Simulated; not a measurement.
Input and command of a calculation (plane waves; scalar-relativistic PAW potentials unless the input names others):

```yaml
crystal:
  lattice:
    - [3.911, 0.0, 0.0]
    - [0.0, 3.911, 0.0]
    - [0.0, 0.0, 3.911]
  atoms:
    - { symbol: Hf, position: [0.0, 0.0, 0.0] }
    - { symbol: Rh, position: [0.0, 0.5, 0.5] }
    - { symbol: Rh, position: [0.5, 0.0, 0.5] }
    - { symbol: Rh, position: [0.5, 0.5, 0.0] }
basis:
  ecutwfc: 420
kpoints:
  mp_grid: { grid: [12, 12, 12] }
hamiltonian:
  xc: pbe
scf:
  occupations: { method: tetrahedron }
output:
  forces: true
  eigenvalues: true
  stress: true
```

```bash
dft run input.yaml --threads 1 --pin off --max-ram 2560MiB --backend cpu --events-out ev --progress --plain --runs-dir out
```

Abridged log:
```
Warning: output.forces, output.stress, relax.cell or npt_langevin: where a Kohn–Sham band that disperses or a degenerate level is filled in part under the method tetrahedron, the forces or the stress that this run publishes need not agree with its energy (scf.occupations.method in the input reference, under Limitations); prefer a smearing scheme for the forces or the stress
Basis set: ecut = 420 eV, 1189 PW (Γ), exchange–correlation on 54×54×54 points (8 copies of the dense FFT grid, shifted against one another)
Bands: 47, of which v1, the nominal top of the filled ones, is band 39 counted from 1 (38 counted from 0)
Symmetry: 48 space group operations
k-points: 84 of 1728
SCF iter   1: F=—  HF=-34932.891716 eV  |F-HF|=—  |Δ(HF+E_count)|=         —  Δρ=8.68e-3  dr2=1.09e-2  ethr=1.77e-3  ⟨swp⟩=5.3  Hψ=12010  notcnv=0
SCF iter   2: F=—  HF=-34932.893419 eV  |F-HF|=—  |Δ(HF+E_count)|=   1.70e-3  Δρ=4.40e-3  dr2=2.22e-3  ethr=1.42e-5  ⟨swp⟩=2.1  Hψ=6475  notcnv=0  defer=208
SCF iter   3: F=—  HF=-34932.893282 eV  |F-HF|=—  |Δ(HF+E_count)|=   1.37e-4  Δρ=1.07e-3  dr2=5.44e-4  ethr=2.89e-6  ⟨swp⟩=2.1  Hψ=6222  notcnv=0  defer=208
SCF iter   4: F=—  HF=-34932.893006 eV  |F-HF|=—  |Δ(HF+E_count)|=   2.76e-4  Δρ=3.72e-4  dr2=4.71e-5  ethr=7.06e-7  ⟨swp⟩=2.0  Hψ=7225  notcnv=0  defer=208
SCF iter   5: F=—  HF=-34932.893062 eV  |F-HF|=—  |Δ(HF+E_count)|=   5.62e-5  Δρ=1.44e-4  dr2=7.08e-6  ethr=6.12e-8  ⟨swp⟩=2.0  Hψ=6120  notcnv=0  defer=208
SCF iter   6: F=—  HF=-34932.893063 eV  |F-HF|=—  |Δ(HF+E_count)|=   6.27e-7  Δρ=2.78e-5  dr2=2.72e-7  ethr=9.19e-9  ⟨swp⟩=2.0  Hψ=4348  notcnv=0  defer=208
SCF iter   7: F=—  HF=-34932.893063 eV  |F-HF|=—  |Δ(HF+E_count)|=   4.11e-7  Δρ=1.07e-5  dr2=4.96e-8  ethr=1.30e-10  ⟨swp⟩=6.7  Hψ=14908  notcnv=0
SCF iter   8: F=-34932.893063 eV  HF=-34932.893063 eV  |F-HF|=2.49e-8  |Δ(HF+E_count)|=  1.60e-10  Δρ=3.16e-6  dr2=4.77e-9  ethr=6.45e-11  ⟨swp⟩=4.0  Hψ=11432  notcnv=0
SCF 1 converged in 8 iterations: F = -34932.893063 eV  dr2 = 4.77e-9
SCF converged after 8 iterations
Stability not checked: this state was not tested for a lower state beside it, because cold or Methfessel-Paxton smearing, or corrected tetrahedra, fill the levels in a way that the test cannot read (fill_not_monotonic; see scf.lower_state_search)
Free energy (F): -34932.893063 eV
Harris-Foulkes:  -34932.893063 eV  (|F-HF|=2.49e-8)
Internal energy: -34932.893055 eV  (E = F + TS)
E sigma→0 (E₀):  -34932.893063 eV
Entropy (-TS):   -0.000008 eV (-0.002 meV/atom)
Fermi energy:    22.539583 eV
--- Forces (eV/Å), atoms counted from 1 ---
  atom   1  Hf     0.00000000     0.00000000     0.00000000
  atom   2  Rh     0.00000000     0.00000000     0.00000000
  atom   3  Rh     0.00000000     0.00000000     0.00000000
  atom   4  Rh     0.00000000     0.00000000     0.00000000
--- Stress (GPa, compression-positive) ---
        6.227848       0.000000       0.000000
        0.000000       6.227848       0.000000
        0.000000       0.000000       6.227848
  P = ⅓ Tr σ = 6.2278 GPa (62.278 kbar)
```

Apart from outputs and empty bands, the input differs from a reference run on usual settings in scf.occupations.width: 0.1 → not typed; scf.occupations.method: "gaussian" → "tetrahedron". The reference, at the same geometry (not necessarily relaxed), gave pressure 6.26 GPa, largest force 0.000 eV/Å, no gap on the mesh. This run converged in 8 SCF iterations (reference: 7) with an energy at zero smearing 0.21 meV/atom above the reference's, pressure 6.23 GPa, largest force 0.000 eV/Å, no gap on the mesh.

The run took 26 s on 1 thread of Intel(R) Xeon(R) Processor @ 2.50GHz (Skylake/Cascade Lake), on a shared host, peak memory 0.47 GiB.